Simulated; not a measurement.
# HfPd (Pm-3m): further runs

One crystal, HfPd, is run at these levels: PBE; tasks: single point.

Program: an electronic-structure code. These are calculated values, not measurements. Logs are shortened: lines on timing, memory, paths and dates and some standing lists are left out, and cuts for length are marked.

## (1) The crystal as given

Symmetry: Pm-3m, No. 221, cubic system. Conventional cell: a = 3.306 Å, b = 3.306 Å, c = 3.306 Å, α = 90.00°, β = 90.00°, γ = 90.00°. Around Hf (site symmetry m-3m) lie 8 Pd at 2.86 Å. Pd (site symmetry m-3m) is surrounded by 8 Hf at 2.86 Å.

The cell comes from a database or a generator and needn't be the stable form of this composition.

## (2) Single point, PBE

The input, input.yaml:

```yaml
crystal:
  lattice:
    - [3.30558441, 0.0, 0.0]
    - [0.0, 3.30558441, 0.0]
    - [0.0, 0.0, 3.30558441]
  atoms:
    - { symbol: Hf, position: [0.0, 0.0, 0.0] }
    - { symbol: Pd, position: [0.5, 0.5, 0.5] }
hamiltonian:
  xc: pbe
  pseudopotentials: { kind: paw }
kpoints:
  mp_grid: { grid: [8, 8, 8] }
scf:
  occupations: { method: gaussian, width: 0.021 }
output:
  forces: true
  stress: true
  eigenvalues: true
```

Potentials or basis: built-in PAW.

Command:

```
$ dft run input.yaml --threads 2 --pin off --max-ram 5632MiB --backend cpu --events-out ev --progress --plain --runs-dir out
```

Log:

```text
Warning: RAYON_NUM_THREADS=2 ignored (pool sized by the plan → 2); use --threads N
Engine: dft, aarch64-unknown-linux-gnu
Pseudopotentials: kind: paw
Pseudopotential: Hf, paw, valence charge 26, recommended cutoff 420 eV (normal), Hf.paw
Pseudopotential: Pd, paw, valence charge 18, recommended cutoff 420 eV (normal), Pd.paw
Functional definition: PBE
  parameter kappa = 0.804
  parameter beta = 0.06672455060314922
  exchange = pbe_x(kappa = kappa, mu = beta*pi^2/3)
  correlation = pbe_c(beta = beta)
Crystal: 2 atoms, lattice volume = 36.120 Å³
Basis set: ecut = 420 eV, 739 PW (Γ), exchange–correlation on 48×48×48 points (8 copies of the dense FFT grid, shifted against one another)
Bands: 27, of which v1, the nominal top of the filled ones, is band 22 counted from 1 (21 counted from 0)
Symmetry: 48 space group operations
Space group: Pm-3m (ITA 221), of the structure as read, at distance tolerance 3.3e-5 Å
k-points: 35 of 512
Non-local potential: Hf, projectors of the file, l = 0: 3, l = 1: 2, l = 2: 2, l = 3: 3
Non-local potential: Pd, projectors of the file, l = 0: 2, l = 1: 2, l = 2: 2, l = 3: 1
PAW form: soft (Blöchl's): semilocal exchange-correlation on the pseudo side does not see the compensation charge
PAW one-centre angular grid: Hf, 590 points (default); XC on 64 Gauss nodes
PAW one-centre angular grid: Pd, 590 points (default); XC on 64 Gauss nodes
Initial density: superposition of atomic densities (neutral atoms: chi_scale 0, normalization atom), corrected by the library's trained network
Initial wavefunctions: pseudopotential atomic-orbital guess
Functional: x = pbe(κ = 0.804, μ = 0.2195149727645171), c = pbe(β = 0.06672455060314922)
SCF iter   1: F=—  HF=-22695.420730 eV  |F-HF|=—  |Δ(HF+E_count)|=         —  Δρ=3.17e-3  dr2=6.55e-3  ethr=1.77e-3  ⟨swp⟩=5.9  Hψ=3699  notcnv=0
preconditioner: auto → Resta (q_TF=auto, 2.820 Å⁻¹)  ε∞=6.7  [insulator: Δε(μ)=0.028 eV  Ē_g=15.114 eV  σ=0.021 eV  W_gap=0.56  n_scr=18 (ndim 8)  ℏωp=36.0 eV  f_vac=0.000  D(μ)=1.57/eV (n_scr^D=18)  ε∞_Penn≈6.7]
SCF iter   2: F=—  HF=-22695.420444 eV  |F-HF|=—  |Δ(HF+E_count)|=   2.86e-4  Δρ=1.63e-3  dr2=1.82e-3  ethr=1.49e-5  ⟨swp⟩=1.9  Hψ=1372  notcnv=0  defer=2
SCF iter   3: F=—  HF=-22695.420161 eV  |F-HF|=—  |Δ(HF+E_count)|=   2.83e-4  Δρ=3.09e-4  dr2=6.71e-5  ethr=4.15e-6  ⟨swp⟩=2.1  Hψ=1153  notcnv=0  defer=2
SCF iter   4: F=—  HF=-22695.420160 eV  |F-HF|=—  |Δ(HF+E_count)|=   8.23e-7  Δρ=1.90e-4  dr2=6.35e-6  ethr=1.52e-7  ⟨swp⟩=2.0  Hψ=1651  notcnv=0  defer=2
SCF iter   5: F=—  HF=-22695.420152 eV  |F-HF|=—  |Δ(HF+E_count)|=   7.88e-6  Δρ=6.10e-5  dr2=6.01e-7  ethr=1.44e-8  ⟨swp⟩=2.3  Hψ=1495  notcnv=0  defer=2
SCF iter   6: F=-22695.420153 eV  HF=-22695.420153 eV  |F-HF|=9.68e-9  |Δ(HF+E_count)|=   2.07e-7  Δρ=8.15e-6  dr2=1.52e-8  ethr=2.27e-10  ⟨swp⟩=6.6  Hψ=4086  notcnv=0
SCF 1 converged in 6 iterations: F = -22695.420153 eV  dr2 = 1.52e-8
SCF converged after 6 iterations
Free energy (F): -22695.420153 eV
Harris-Foulkes:  -22695.420153 eV  (|F-HF|=9.68e-9)
Internal energy: -22695.419834 eV  (E = F + TS)
E sigma→0 (E₀):  -22695.419993 eV
Entropy (-TS):   -0.000319 eV (-0.159 meV/atom)
Fermi energy:    20.990836 eV
--- Per-component energies (eV) ---
  E_band       = -81.591066
  E_kinetic    = 937.700655
  E_local      = -6679.500608  (includes V_loc(G=0)·N_el)
  E_nonlocal   = -1029.402944
  E_hartree    = 3037.505206
  E_xc         = -469.946749
  E_vxc        = -479.367352  (∫ρ·V_xc dr)
  E_paw        = -10677.026478  (= ΣΔE_a)
  E_vpaw       = 1093.963816  (= ΣTr[D̂ρ^β])
  E_aug_tail   = 0.000170  (compensation charges beyond the density's cutoff)
  E_ewald      = -7814.749086
  E_smearing   = -0.000319  (= −TS)
  E_closure    = -0.000000  (closes the sum)
  Σ components = -22695.420153   (vs F -22695.420153, Δ=0.00e0)
--- Forces (eV/Å), atoms counted from 1 ---
  atom   1  Hf    -0.00000000     0.00000000     0.00000000
  atom   2  Pd     0.00000000    -0.00000000    -0.00000000
  max |Σ_I F_I| component: 1.26e-29 eV/Å
--- Stress (GPa, compression-positive) ---
        3.931590      -0.000000       0.000000
       -0.000000       3.931590       0.000000
        0.000000       0.000000       3.931590
  P = ⅓ Tr σ = 3.9316 GPa (39.316 kbar)
--- Band table (eV; the first three rows and the last of 35) ---
  k-point 0: bands = ["-64.0181", "-41.4250", "-29.7261", "-29.7261", "-29.7261", "-9.9415", "-9.9415", "-9.9415", "8.6318", "8.6318", "8.6318", "8.6368", "8.6368", "8.6368", "8.6552", "13.1122", "15.8667", "15.8667", "17.8833", "17.8833", "17.8833", "21.8798", "21.8798", "25.5937", "25.5937", "25.5937", "28.4042"]
  k-point 1: bands = ["-64.0179", "-41.4234", "-29.7297", "-29.7256", "-29.7256", "-9.9864", "-9.9390", "-9.9390", "8.6294", "8.6318", "8.6328", "8.6328", "8.6381", "8.6381", "8.6535", "13.4166", "15.9845", "16.0422", "17.8552", "17.8552", "17.9336", "21.6643", "21.9379", "24.6725", "24.6725", "25.4779", "27.4490"]
  k-point 2: bands = ["-64.0175", "-41.4196", "-29.7385", "-29.7247", "-29.7247", "-10.0931", "-9.9329", "-9.9329", "8.6206", "8.6238", "8.6325", "8.6325", "8.6442", "8.6442", "8.6494", "14.2686", "16.3060", "16.4611", "17.7946", "17.7946", "18.0600", "21.1111", "21.7839", "23.3949", "23.3949", "25.1968", "26.1555"]
  k-point 34: bands = ["-64.0143", "-41.3910", "-29.7480", "-29.7480", "-29.7480", "-10.1751", "-10.1751", "-10.1751", "8.6234", "8.6234", "8.6234", "8.6336", "8.6527", "8.6527", "8.6527", "16.9648", "16.9648", "16.9648", "18.9443", "18.9443", "18.9846", "18.9846", "18.9846", "26.0059", "26.5772", "26.5772", "28.8364"]
```

Wall time 1.1 s (2 threads of Arm Neoverse V1, shared host); peak memory 0.32 GiB.

What came out:

```yaml
Free_energy: -22695.4202 eV
Pressure: 3.9 GPa
Band_gap_on_the_k_mesh: none (metal or under the smearing width)
```

Levels at points of the mesh, in eV from the Fermi level:
| k point | band 20 | band 21 | band 22 | band 23 | band 24 | band 25 |
| --- | --- | --- | --- | --- | --- | --- |
| (0.00, 0.00, 0.00) | -3.11 | -3.11 | 0.89 | 0.89 | 4.60 | 4.60 |
| (0.00, 0.00, -0.50) | -3.26 | -2.74 | -0.83 | -0.81 | 1.21 | 1.21 |
| (0.00, -0.50, -0.50) | -2.09 | -0.98 | 0.60 | 0.60 | 1.47 | 4.04 |
| (-0.50, -0.50, -0.50) | -2.05 | -2.01 | -2.01 | -2.01 | 5.02 | 5.59 |

## (3) Single point, PBE

Changes to input.yaml since step 2:

```diff
@@ -14,3 +14,3 @@
 scf:
-  occupations: { method: gaussian, width: 0.021 }
+  occupations: { method: gaussian, width: 0.022 }
 output:
@@ -19 +19,5 @@
   eigenvalues: true
+  write_density: true
+  write_potential: true
+  elf: true
+  volumetric_format: npy
```

Potentials or basis: built-in PAW.

Command:

```
$ dft run input.yaml --threads 2 --pin off --max-ram 5632MiB --backend cpu --events-out ev --progress --plain --runs-dir out
```

Log:

```text
Warning: RAYON_NUM_THREADS=2 ignored (pool sized by the plan → 2); use --threads N
[... 9 set-up lines as earlier in the session ...]
Crystal: 2 atoms, lattice volume = 36.120 Å³
Basis set: ecut = 420 eV, 739 PW (Γ), exchange–correlation on 48×48×48 points (8 copies of the dense FFT grid, shifted against one another)
Bands: 27, of which v1, the nominal top of the filled ones, is band 22 counted from 1 (21 counted from 0)
[... 2 set-up lines as earlier in the session ...]
k-points: 35 of 512
[... 5 set-up lines as earlier in the session ...]
[... 15 lines left out ...]
Internal energy: -22695.419824 eV  (E = F + TS)
E sigma→0 (E₀):  -22695.419996 eV
Entropy (-TS):   -0.000344 eV (-0.172 meV/atom)
Fermi energy:    20.991378 eV
--- Per-component energies (eV) ---
  E_band       = -81.591600
  E_kinetic    = 937.700237
  E_local      = -6679.499564  (includes V_loc(G=0)·N_el)
  E_nonlocal   = -1029.403257
  E_hartree    = 3037.504380
  E_xc         = -469.946571
  E_vxc        = -479.367143  (∫ρ·V_xc dr)
  E_paw        = -10677.026133  (= ΣΔE_a)
  E_vpaw       = 1093.964401  (= ΣTr[D̂ρ^β])
  E_aug_tail   = 0.000170  (compensation charges beyond the density's cutoff)
  E_ewald      = -7814.749086
  E_smearing   = -0.000344  (= −TS)
  E_closure    = -0.000000  (closes the sum)
  Σ components = -22695.420168   (vs F -22695.420168, Δ=0.00e0)
--- Forces (eV/Å), atoms counted from 1 ---
  atom   1  Hf    -0.00000000     0.00000000     0.00000000
  atom   2  Pd     0.00000000     0.00000000    -0.00000000
  max |Σ_I F_I| component: 3.37e-29 eV/Å
--- Stress (GPa, compression-positive) ---
        3.930434      -0.000000       0.000000
        0.000000       3.930434       0.000000
        0.000000       0.000000       3.930434
  P = ⅓ Tr σ = 3.9304 GPa (39.304 kbar)
--- Band table (eV; the first three rows and the last of 35) ---
  k-point 0: bands = ["-64.0182", "-41.4249", "-29.7262", "-29.7262", "-29.7262", "-9.9415", "-9.9415", "-9.9415", "8.6319", "8.6319", "8.6319", "8.6368", "8.6368", "8.6368", "8.6552", "13.1122", "15.8667", "15.8667", "17.8832", "17.8832", "17.8832", "21.8798", "21.8798", "25.5937", "25.5937", "25.5937", "28.4042"]
  k-point 1: bands = ["-64.0180", "-41.4234", "-29.7298", "-29.7258", "-29.7258", "-9.9864", "-9.9390", "-9.9390", "8.6295", "8.6319", "8.6329", "8.6329", "8.6382", "8.6382", "8.6535", "13.4166", "15.9845", "16.0421", "17.8551", "17.8551", "17.9335", "21.6643", "21.9379", "24.6726", "24.6726", "25.4779", "27.4490"]
  k-point 2: bands = ["-64.0176", "-41.4196", "-29.7386", "-29.7248", "-29.7248", "-10.0931", "-9.9329", "-9.9329", "8.6206", "8.6238", "8.6325", "8.6325", "8.6443", "8.6443", "8.6494", "14.2686", "16.3060", "16.4611", "17.7945", "17.7945", "18.0599", "21.1111", "21.7839", "23.3949", "23.3949", "25.1968", "26.1555"]
  k-point 34: bands = ["-64.0144", "-41.3910", "-29.7481", "-29.7481", "-29.7481", "-10.1750", "-10.1750", "-10.1750", "8.6235", "8.6235", "8.6235", "8.6336", "8.6527", "8.6527", "8.6527", "16.9647", "16.9647", "16.9647", "18.9442", "18.9442", "18.9846", "18.9846", "18.9846", "26.0059", "26.5772", "26.5772", "28.8363"]
```

v_z.tsv:

```text
# z_ang	v_es[eV]	v_tot[eV]
# format = dft-planar-average/11
# xc	pbe
# density_cutoff_ev	1680
# datasets	Hf=:simpson_from_first_knot:soft	Pd=:simpson_from_first_knot:soft
# lattice	3.305584410	0.000000000	0.000000000
# lattice	0.000000000	3.305584410	0.000000000
# lattice	0.000000000	0.000000000	3.305584410
# sites	2
# site	72	0.000000000	0.000000000	0.000000000
# site	46	1.652792205	1.652792205	1.652792205
0.000000	9.981554e0	-3.382808e0
0.137733	1.014413e1	-3.058715e0
0.275465	1.066213e1	-2.115160e0
0.413198	1.158722e1	-6.371893e-1
0.550931	1.288984e1	1.158367e0
0.688663	1.424147e1	2.814315e0
[... 16 lines left out ...]
3.030119	1.066213e1	-2.115160e0
3.167852	1.014413e1	-3.058715e0
```

Wall time 1.4 s (2 threads of Arm Neoverse V1, shared host); peak memory 0.33 GiB.

Results:

| Property | Result |
| --- | --- |
| Free energy | -22695.4202 eV |
| Pressure | 3.9 GPa |
| Band gap on the k mesh | none (metal or under the smearing width) |

Levels at points of the mesh, in eV from the Fermi level:
| k point | band 19 | band 20 | band 21 | band 22 | band 23 | band 24 | band 25 | band 26 |
| --- | --- | --- | --- | --- | --- | --- | --- | --- |
| (0.00, 0.00, 0.00) | -3.11 | -3.11 | -3.11 | 0.89 | 0.89 | 4.60 | 4.60 | 4.60 |
| (0.00, 0.00, -0.50) | -3.26 | -3.26 | -2.74 | -0.83 | -0.81 | 1.21 | 1.21 | 3.80 |
| (0.00, -0.50, -0.50) | -4.02 | -2.09 | -0.98 | 0.60 | 0.60 | 1.47 | 4.04 | 4.04 |
| (-0.50, -0.50, -0.50) | -2.05 | -2.05 | -2.01 | -2.01 | -2.01 | 5.01 | 5.59 | 5.59 |

The run has no spin-orbit coupling, so splittings on Hf are missing.

## (4) Single point, PBE

Changes to input.yaml since step 3:

```diff
@@ -14,3 +14,3 @@
 scf:
-  occupations: { method: gaussian, width: 0.022 }
+  occupations: { method: gaussian, width: 0.023 }
 output:
@@ -19,5 +19 @@
   eigenvalues: true
-  write_density: true
-  write_potential: true
-  elf: true
-  volumetric_format: npy
```

Command:

```
$ dft run input.yaml --threads 2 --pin off --max-ram 5632MiB --backend cpu --events-out ev --progress --plain --runs-dir out
```

It took 1.1 s on 2 threads of Arm Neoverse V1, shared host; peak memory 0.32 GiB.

Results (log left out):

```
Free energy            : -22695.4202 eV
Pressure               : 3.9 GPa
Band gap on the k mesh : none (metal or under the smearing width)
```

Levels at points of the mesh, in eV from the Fermi level:
```
              k point  band 19  band 20  band 21  band 22  band 23  band 24  band 25  band 26
   (0.00, 0.00, 0.00)    -3.11    -3.11    -3.11     0.89     0.89     4.60     4.60     4.60
  (0.00, 0.00, -0.50)    -3.26    -3.26    -2.74    -0.83    -0.81     1.21     1.21     3.80
 (0.00, -0.50, -0.50)    -4.02    -2.09    -0.98     0.60     0.60     1.47     4.04     4.04
(-0.50, -0.50, -0.50)    -2.05    -2.05    -2.01    -2.01    -2.01     5.01     5.59     5.59
```

Spin-orbit coupling is left out, which matters for the levels of Hf.

## (5) Single point, PBE

Changes to input.yaml since step 4:

```diff
@@ -14,3 +14,3 @@
 scf:
-  occupations: { method: gaussian, width: 0.023 }
+  occupations: { method: gaussian, width: 0.024 }
 output:
```

Command:

```
$ dft run input.yaml --threads 2 --pin off --max-ram 5632MiB --backend cpu --events-out ev --progress --plain --runs-dir out
```

Wall time 1.1 s (2 threads of Arm Neoverse V1, shared host); peak memory 0.32 GiB.

Results (log left out):

| Item | Value |
| --- | --- |
| Free energy | -22695.4202 eV |
| Pressure | 3.9 GPa |
| Band gap on the k mesh | none (metal or under the smearing width) |

Levels at points of the mesh, in eV from the Fermi level:
```
              k point  band 20  band 21  band 22  band 23  band 24  band 25
   (0.00, 0.00, 0.00)    -3.11    -3.11     0.89     0.89     4.60     4.60
  (0.00, 0.00, -0.50)    -3.26    -2.74    -0.83    -0.81     1.21     1.21
 (0.00, -0.50, -0.50)    -2.09    -0.98     0.60     0.60     1.47     4.04
(-0.50, -0.50, -0.50)    -2.05    -2.01    -2.01    -2.01     5.01     5.58
```

Spin-orbit coupling is left out, which matters for the levels of Hf.

## (6) The runs side by side

| smearing | gap on the mesh (eV) | pressure (GPa) |
| --- | --- | --- |
| gaussian 0.021 eV | none | 3.9 |
| gaussian 0.022 eV | none | 3.9 |
| gaussian 0.023 eV | none | 3.9 |
| gaussian 0.024 eV | none | 3.9 |

Alike in all rows: task single point; level PBE; potentials or basis built-in PAW; no spin polarisation; cell as given; k mesh 8 × 8 × 8; cutoff (eV) 420.

Every run on the cell as given and a fine mesh finds a metal.

Absolute energies hang on the potentials; compare differences alone.
